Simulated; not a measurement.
Computed with DFT LDA, scalar-relativistic, plane waves, PAW.

Structure of CaZn2P2:

```xyz
5
Lattice="3.9402 0.0000 0.0000 -1.9701 3.4123 0.0000 0.0000 0.0000 6.6425" Properties=species:S:1:pos:R:3 pbc="T T T"
Ca    0.0000    0.0000    0.0000
Zn    0.0000    2.2749    4.2112
Zn    1.9701    1.1374    2.4313
P     0.0000    2.2749    1.7337
P     1.9701    1.1374    4.9088
```

Settings: cutoff 420 eV, Γ-centred mesh 12×12×4 on the computed 5-atom cell, Gaussian smearing of 0.02 eV; no spin polarisation.

Levels along Γ–M–K–Γ–A–L–H–A | L–M | H–K, in eV from a zero inside the gap, sorted by energy at each point. Points in fractions of the primitive reciprocal vectors: Γ (0.000 0.000 0.000), M (0.500 0.000 0.000), K (0.333 0.333 0.000), A (0.000 0.000 0.500), L (0.500 0.000 0.500), H (0.333 0.333 0.500).
```
point k (1/Å, with 2π) band 19  band 20  band 21  band 22  band 23  band 24  band 25
    Γ             0.000    -1.82    -0.37    -0.32    -0.32     0.69     1.43     1.91
    -             0.460    -3.13    -2.46    -1.42    -1.37     0.95     2.17     3.05
    M             0.921    -3.72    -3.05    -2.83    -1.98     0.32     2.54     2.67
    -             1.186    -4.19    -3.54    -2.81    -2.44     1.72     2.63     2.88
    K             1.452    -5.20    -3.04    -3.04    -2.86     2.50     2.94     2.94
    -             1.984    -3.59    -3.04    -2.08    -1.30     1.68     2.29     2.81
    Γ             2.515    -1.82    -0.37    -0.32    -0.32     0.69     1.43     1.91
    -             2.752    -1.66    -1.56    -0.65    -0.65     0.69     1.88     2.28
    A             2.988    -1.25    -1.25    -1.21    -1.21     0.71     1.90     2.22
    -             3.449    -2.88    -2.48    -2.10    -1.36     1.19     1.85     2.73
    L             3.909    -3.29    -3.24    -1.66    -1.57     0.57     1.35     2.17
    -             4.175    -4.06    -3.19    -2.54    -1.84     1.12     1.93     2.57
    H             4.441    -4.78    -3.55    -2.39    -2.39     1.68     1.68     3.58
    -             4.972    -3.00    -2.91    -2.09    -1.94     1.67     1.88     2.64
    A             5.504    -1.25    -1.25    -1.21    -1.21     0.71     1.90     2.22
    L             5.504    -3.29    -3.24    -1.66    -1.57     0.57     1.35     2.17
    -             5.740    -3.51    -3.15    -2.23    -1.81     0.45     1.90     2.25
    M             5.976    -3.72    -3.05    -2.83    -1.98     0.32     2.54     2.67
    H             5.976    -4.78    -3.55    -2.39    -2.39     1.68     1.68     3.58
    -             6.213    -5.02    -3.18    -2.73    -2.73     2.21     2.21     3.02
    K             6.449    -5.20    -3.04    -3.04    -2.86     2.50     2.94     2.94
```

Cost: 1 run of about 1.5 core-minutes, on Arm Neoverse V1 (shared hosts).